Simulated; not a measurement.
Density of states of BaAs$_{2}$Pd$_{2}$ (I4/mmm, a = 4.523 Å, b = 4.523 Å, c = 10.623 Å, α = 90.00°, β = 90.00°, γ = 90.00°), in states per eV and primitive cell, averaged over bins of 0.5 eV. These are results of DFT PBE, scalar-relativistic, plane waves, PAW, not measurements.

Cutoff 420 eV; k points 12×12×12 on the computed 5-atom cell (Γ-centred); Gaussian smearing, width 0.10 eV; no spin polarisation.

The cell is relaxed at this level. The states (both spins) are summed by tetrahedra on a 18×18×18 mesh at the self-consistent density. Energies are bin centres; the table starts no lower than −8 eV and ends at 6 eV, or lower where the solved bands end.

It is a metal at this level.

```csv
E − E_F (eV),total,Pd 4d,As 4p,As 4s,Ba 6s
-5.40,1.01,0.32,0.60,0.01,0.04
-4.90,3.90,1.35,2.19,0.01,0.15
-4.40,5.78,3.03,2.47,0.01,0.09
-3.90,8.25,4.75,3.21,0.04,0.04
-3.40,4.64,3.58,0.90,0.05,0.03
-2.90,8.30,7.23,0.68,0.10,0.09
-2.40,10.36,9.46,0.53,0.10,0.04
-1.90,2.69,1.78,0.61,0.11,0.07
-1.40,2.32,1.14,0.84,0.13,0.05
-0.90,4.19,2.31,1.50,0.07,0.03
-0.40,3.93,1.64,1.74,0.08,0.01
0.10,2.18,0.70,1.07,0.06,0.01
0.60,2.01,0.46,1.15,0.06,0.01
1.10,2.10,0.34,1.16,0.05,0.01
1.60,1.64,0.23,0.82,0.04,0.02
2.10,1.06,0.11,0.36,0.05,0.05
2.60,1.54,0.11,0.27,0.06,0.10
3.10,3.01,0.14,0.34,0.07,0.16
3.60,3.22,0.10,0.30,0.05,0.17
4.10,3.95,0.09,0.40,0.06,0.31
4.60,4.90,0.09,0.39,0.04,0.29
```

The columns after the total are the main Löwdin projections on the occupied valence shells of the potentials; 4 others are left out. The rest of the total lies in those, in shells that are empty in the free atom, which aren't projected, and between the atoms.

Spin-orbit coupling is left out, which matters for the bands of heavy elements.

Whether BaAs2Pd2 exists in this form wasn't checked.

Cost: 1 run of about 3.2 core-minutes, on Arm Neoverse V2 (shared hosts).